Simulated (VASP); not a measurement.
# TePb (Fm-3m) in VASP: a series of runs, part 2 of 2

VASP 6.6.1. The steps go on from the part before.

## 3. Band structure, RPBE

Contents of POSCAR:

```
TePb
1.0
    0.0000000000      3.2310000000      3.2310000000
    3.2310000000      0.0000000000      3.2310000000
    3.2310000000      3.2310000000      0.0000000000
Pb Te
1 1
Direct
    0.0000000000      0.0000000000      0.0000000000
    0.5000000000      0.5000000000      0.5000000000
```

Contents of INCAR.step1:

```
SYSTEM = TePb
PREC = Accurate
ENCUT = 520
EDIFF = 1E-6
ISMEAR = -1
SIGMA = 0.05
LREAL = .FALSE.
LASPH = .TRUE.
NELM = 80
ALGO = Normal
ISIF = 2
LWAVE = .FALSE.
LCHARG = .TRUE.
GGA = RP
NBANDS = 17
```

Contents of KPOINTS.step1:

```
Automatic mesh
0
G
  7 7 7
  0 0 0
```

Contents of INCAR.step2:

```
SYSTEM = TePb
PREC = Accurate
ENCUT = 520
EDIFF = 1E-6
ISMEAR = 0
SIGMA = 0.05
LREAL = .FALSE.
LASPH = .TRUE.
NELM = 80
ALGO = Normal
ISIF = 2
LWAVE = .FALSE.
LCHARG = .FALSE.
GGA = RP
NBANDS = 17
ICHARG = 11
```

Contents of KPOINTS.step2:

```
path GXWKGLUWLK,UX
15
line-mode
reciprocal
 0.0000000000  0.0000000000  0.0000000000  G
 0.5000000000  0.0000000000  0.5000000000  X

 0.5000000000  0.0000000000  0.5000000000  X
 0.5000000000  0.2500000000  0.7500000000  W

 0.5000000000  0.2500000000  0.7500000000  W
 0.3750000000  0.3750000000  0.7500000000  K

 0.3750000000  0.3750000000  0.7500000000  K
 0.0000000000  0.0000000000  0.0000000000  G

 0.0000000000  0.0000000000  0.0000000000  G
 0.5000000000  0.5000000000  0.5000000000  L

 0.5000000000  0.5000000000  0.5000000000  L
 0.6250000000  0.2500000000  0.6250000000  U

 0.6250000000  0.2500000000  0.6250000000  U
 0.5000000000  0.2500000000  0.7500000000  W

 0.5000000000  0.2500000000  0.7500000000  W
 0.5000000000  0.5000000000  0.5000000000  L

 0.5000000000  0.5000000000  0.5000000000  L
 0.3750000000  0.3750000000  0.7500000000  K

 0.6250000000  0.2500000000  0.6250000000  U
 0.5000000000  0.0000000000  0.5000000000  X
```

Potentials or basis: VASP PAW PBE potentials, release 64 (Pb_d, Te).

Run with:

```console
> cat potpaw_PBE.64/Pb_d/POTCAR potpaw_PBE.64/Te/POTCAR > POTCAR
> cp INCAR.step1 INCAR
> cp KPOINTS.step1 KPOINTS
> mpirun -np 1 vasp_std > vasp.out
> cp INCAR.step2 INCAR
> cp KPOINTS.step2 KPOINTS
> mpirun -np 1 vasp_std > vasp.out
```

Results (log left out):

```
Band gap along the path : 0.80 eV, direct
```

Levels at the corners of the path, in eV from the Fermi level:
```tsv
point	band 7	band 8	band 9	band 10	band 11	band 12	band 13	band 14
Γ	-6.00	-1.80	-1.80	-1.80	3.67	3.67	3.67	5.37
X	-7.71	-4.92	-3.24	-3.24	2.91	5.07	5.07	6.31
X	-7.71	-4.92	-3.24	-3.24	2.91	5.07	5.07	6.31
W	-8.40	-4.22	-4.22	-0.81	1.27	4.82	4.82	6.45
W	-8.40	-4.22	-4.22	-0.81	1.27	4.82	4.82	6.45
K	-8.38	-4.54	-2.74	-2.51	3.17	3.36	4.74	5.54
K	-8.38	-4.54	-2.74	-2.51	3.17	3.36	4.74	5.54
Γ	-6.00	-1.80	-1.80	-1.80	3.67	3.67	3.67	5.37
Γ	-6.00	-1.80	-1.80	-1.80	3.67	3.67	3.67	5.37
L	-9.00	-1.35	-1.35	-0.44	0.36	0.86	0.86	8.04
L	-9.00	-1.35	-1.35	-0.44	0.36	0.86	0.86	8.04
U	-8.38	-4.54	-2.74	-2.51	3.17	3.36	4.74	5.54
U	-8.38	-4.54	-2.74	-2.51	3.17	3.36	4.74	5.54
W	-8.40	-4.22	-4.22	-0.81	1.27	4.82	4.82	6.45
W	-8.40	-4.22	-4.22	-0.81	1.27	4.82	4.82	6.45
L	-9.00	-1.35	-1.35	-0.44	0.36	0.86	0.86	8.04
L	-9.00	-1.35	-1.35	-0.44	0.36	0.86	0.86	8.04
K	-8.38	-4.54	-2.74	-2.51	3.17	3.36	4.74	5.54
U	-8.38	-4.54	-2.74	-2.51	3.17	3.36	4.74	5.54
X	-7.71	-4.92	-3.24	-3.24	2.91	5.07	5.07	6.31
```

Caveat: the log is that of the step along the path at fixed density, whose energy, stress, charges and moments have no meaning; this odd mesh misses L, where the gap lies, so gap, dielectric constants and Born charges aren't listed; the PAW data sets were made with another functional, which shifts forces and pressure a little; spin-orbit coupling is left out, which moves the levels of the heavy elements.

## 4. Band structure, revPBE

POSCAR is that of step 3.

Contents of INCAR.step1:

```
PREC = Accurate ; ENCUT = 520
EDIFF = 1E-7 ; ISMEAR = -1
SIGMA = 0.05 ; LREAL = False
LASPH = True ; NELM = 80
ALGO = Fast ; ISIF = 2
LWAVE = False ; LCHARG = True
GGA = RE
```

Contents of KPOINTS.step1:

```
Automatic mesh
0
Gamma
  7 7 7
```

Contents of INCAR.step2:

```
PREC = Accurate ; ENCUT = 520
EDIFF = 1E-7 ; ISMEAR = 0
SIGMA = 0.05 ; LREAL = False
LASPH = True ; NELM = 80
ALGO = Fast ; ISIF = 2
LWAVE = False ; LCHARG = False
GGA = RE ; ICHARG = 11
```

Changes to KPOINTS.step2 since step 3:

```diff
@@ -1,3 +1,3 @@
 path GXWKGLUWLK,UX
-15
+20
 line-mode
```

Run with:

```console
> cat potpaw_PBE.64/Pb_d/POTCAR potpaw_PBE.64/Te/POTCAR > POTCAR
> cp INCAR.step1 INCAR
> cp KPOINTS.step1 KPOINTS
> mpirun -np 1 vasp_std > vasp.out
> cp INCAR.step2 INCAR
> cp KPOINTS.step2 KPOINTS
> mpirun -np 1 vasp_std > vasp.out
```

The run converged. Its results:

```yaml
Band_gap_along_the_path: 0.78 eV, direct
```

Levels at the corners of the path, in eV from the Fermi level:
| point | band 6 | band 7 | band 8 | band 9 | band 10 | band 11 | band 12 | band 13 | band 14 |
| --- | --- | --- | --- | --- | --- | --- | --- | --- | --- |
| Γ | -12.44 | -6.00 | -1.79 | -1.79 | -1.79 | 3.67 | 3.67 | 3.67 | 5.38 |
| X | -10.76 | -7.71 | -4.92 | -3.23 | -3.23 | 2.90 | 5.07 | 5.07 | 6.31 |
| X | -10.76 | -7.71 | -4.92 | -3.23 | -3.23 | 2.90 | 5.07 | 5.07 | 6.31 |
| W | -10.60 | -8.40 | -4.21 | -4.21 | -0.80 | 1.27 | 4.82 | 4.82 | 6.44 |
| W | -10.60 | -8.40 | -4.21 | -4.21 | -0.80 | 1.27 | 4.82 | 4.82 | 6.44 |
| K | -10.66 | -8.38 | -4.54 | -2.73 | -2.51 | 3.17 | 3.37 | 4.73 | 5.54 |
| K | -10.66 | -8.38 | -4.54 | -2.73 | -2.51 | 3.17 | 3.37 | 4.73 | 5.54 |
| Γ | -12.44 | -6.00 | -1.79 | -1.79 | -1.79 | 3.67 | 3.67 | 3.67 | 5.38 |
| Γ | -12.44 | -6.00 | -1.79 | -1.79 | -1.79 | 3.67 | 3.67 | 3.67 | 5.38 |
| L | -11.01 | -9.00 | -1.33 | -1.33 | -0.43 | 0.35 | 0.86 | 0.86 | 8.03 |
| L | -11.01 | -9.00 | -1.33 | -1.33 | -0.43 | 0.35 | 0.86 | 0.86 | 8.03 |
| U | -10.66 | -8.38 | -4.54 | -2.73 | -2.51 | 3.17 | 3.37 | 4.73 | 5.54 |
| U | -10.66 | -8.38 | -4.54 | -2.73 | -2.51 | 3.17 | 3.37 | 4.73 | 5.54 |
| W | -10.60 | -8.40 | -4.21 | -4.21 | -0.80 | 1.27 | 4.82 | 4.82 | 6.44 |
| W | -10.60 | -8.40 | -4.21 | -4.21 | -0.80 | 1.27 | 4.82 | 4.82 | 6.44 |
| L | -11.01 | -9.00 | -1.33 | -1.33 | -0.43 | 0.35 | 0.86 | 0.86 | 8.03 |
| L | -11.01 | -9.00 | -1.33 | -1.33 | -0.43 | 0.35 | 0.86 | 0.86 | 8.03 |
| K | -10.66 | -8.38 | -4.54 | -2.73 | -2.51 | 3.17 | 3.37 | 4.73 | 5.54 |
| U | -10.66 | -8.38 | -4.54 | -2.73 | -2.51 | 3.17 | 3.37 | 4.73 | 5.54 |
| X | -10.76 | -7.71 | -4.92 | -3.23 | -3.23 | 2.90 | 5.07 | 5.07 | 6.31 |

Caveat: the log is that of the step along the path at fixed density, whose energy, stress, charges and moments have no meaning; this odd mesh misses L, where the gap lies, so gap, dielectric constants and Born charges aren't listed; the PAW data sets were made with another functional, which shifts forces and pressure a little; spin-orbit coupling is left out, which moves the levels of the heavy elements.

## 5. Band structure, BLYP

Contents of INCAR:

```
PREC = Accurate ; ENCUT = 520
EDIFF = 1E-6 ; ISMEAR = -1
SIGMA = 0.05 ; LREAL = F
LASPH = T ; NELM = 80
ALGO = Fast ; ISIF = 2
LWAVE = F ; LCHARG = F
GGA = B5 ; ALDAX = 1.0
AGGAX = 1.0 ; AGGAC = 1.0
ALDAC = 0.0
```

Contents of KPOINTS:

```
Automatic mesh
0
Gamma
  7 7 7
```

POSCAR is that of step 4.

Contents of KPOINTS_OPT:

```
path GXWKGLUWLK,UX
15
line-mode
reciprocal
 0.0000000000  0.0000000000  0.0000000000  G
 0.5000000000  0.0000000000  0.5000000000  X

 0.5000000000  0.0000000000  0.5000000000  X
 0.5000000000  0.2500000000  0.7500000000  W

 0.5000000000  0.2500000000  0.7500000000  W
 0.3750000000  0.3750000000  0.7500000000  K

 0.3750000000  0.3750000000  0.7500000000  K
 0.0000000000  0.0000000000  0.0000000000  G

 0.0000000000  0.0000000000  0.0000000000  G
 0.5000000000  0.5000000000  0.5000000000  L

 0.5000000000  0.5000000000  0.5000000000  L
 0.6250000000  0.2500000000  0.6250000000  U

 0.6250000000  0.2500000000  0.6250000000  U
 0.5000000000  0.2500000000  0.7500000000  W

 0.5000000000  0.2500000000  0.7500000000  W
 0.5000000000  0.5000000000  0.5000000000  L

 0.5000000000  0.5000000000  0.5000000000  L
 0.3750000000  0.3750000000  0.7500000000  K

 0.6250000000  0.2500000000  0.6250000000  U
 0.5000000000  0.0000000000  0.5000000000  X
```

Run with:

```console
> cat potpaw_PBE.64/Pb_d/POTCAR potpaw_PBE.64/Te/POTCAR > POTCAR
> mpirun -np 1 vasp_std > vasp.out
```

It converged, with:

```yaml
Free_energy: -6.2521 eV
Pressure: 5.5 GPa
Band_gap_along_the_path: 0.82 eV, direct
```

Levels at the corners of the path, in eV from the Fermi level:
```tsv
point	band 7	band 8	band 9	band 10	band 11	band 12	band 13	band 14
Γ	-6.17	-1.82	-1.82	-1.82	3.54	3.54	3.54	5.55
X	-7.86	-4.88	-3.24	-3.24	3.14	4.92	4.92	6.18
X	-7.86	-4.88	-3.24	-3.24	3.14	4.92	4.92	6.18
W	-8.54	-4.18	-4.18	-0.82	1.19	4.87	4.87	6.44
W	-8.54	-4.18	-4.18	-0.82	1.19	4.87	4.87	6.44
K	-8.52	-4.50	-2.73	-2.51	3.15	3.27	4.87	5.46
K	-8.52	-4.50	-2.73	-2.51	3.15	3.27	4.87	5.46
Γ	-6.17	-1.82	-1.82	-1.82	3.54	3.54	3.54	5.55
Γ	-6.17	-1.82	-1.82	-1.82	3.54	3.54	3.54	5.55
L	-9.12	-1.33	-1.33	-0.44	0.37	0.80	0.80	8.24
L	-9.12	-1.33	-1.33	-0.44	0.37	0.80	0.80	8.24
U	-8.52	-4.50	-2.73	-2.51	3.15	3.27	4.87	5.46
U	-8.52	-4.50	-2.73	-2.51	3.15	3.27	4.87	5.46
W	-8.54	-4.18	-4.18	-0.82	1.19	4.87	4.87	6.44
W	-8.54	-4.18	-4.18	-0.82	1.19	4.87	4.87	6.44
L	-9.12	-1.33	-1.33	-0.44	0.37	0.80	0.80	8.24
L	-9.12	-1.33	-1.33	-0.44	0.37	0.80	0.80	8.24
K	-8.52	-4.50	-2.73	-2.51	3.15	3.27	4.87	5.46
U	-8.52	-4.50	-2.73	-2.51	3.15	3.27	4.87	5.46
X	-7.86	-4.88	-3.24	-3.24	3.14	4.92	4.92	6.18
```

Caveat: this odd mesh misses L, where the gap lies, so gap, dielectric constants and Born charges aren't listed; the PAW data sets were made with another functional, which shifts forces and pressure a little; spin-orbit coupling is left out, which moves the levels of the heavy elements.

## 6. Summary

| level | spin | k mesh | pressure (GPa) |
| --- | --- | --- | --- |
| PBEsol | SOC, no magnetisation | 5 × 5 × 5 | -0.6 |
| RPBE | off | 7 × 7 × 7 | - |
| revPBE | off | 7 × 7 × 7 | - |
| BLYP | off | 7 × 7 × 7 | 5.5 |

Alike in all rows: task band structure; potentials or basis VASP PAW PBE potentials, release 64 (Pb_d, Te); cell as given; cutoff (eV) 520; smearing fermi-dirac 0.05 eV.

Caveats: the PAW data sets were made with another functional, which shifts forces and pressure a little; spin-orbit coupling is left out, which moves the levels of the heavy elements (some runs).

Absolute energies hang on the potentials; compare differences alone.

## 7. Comparison with measurements

Step 3. Against the measured gap of TePb, 0.19 eV (direct; 4.2 K; a printed reference work, monograph), the calculated 0.80 eV is off by +0.61 eV. Spin-orbit coupling on Pb, Te is left out. The value is that of RPBE, without temperature or zero-point motion.

Step 4. Against the measured gap of TePb, 0.19 eV (direct; 4.2 K; a printed reference work, monograph), the calculated 0.78 eV is off by +0.59 eV. Spin-orbit coupling on Pb, Te is left out. The value is that of revPBE, without temperature or zero-point motion.

Step 5. A measured gap of TePb is 0.19 eV (direct; 4.2 K; a printed reference work, monograph); the calculated 0.82 eV misses it by +0.63 eV. Spin-orbit coupling on Pb, Te is left out. The value is that of BLYP, without temperature or zero-point motion.
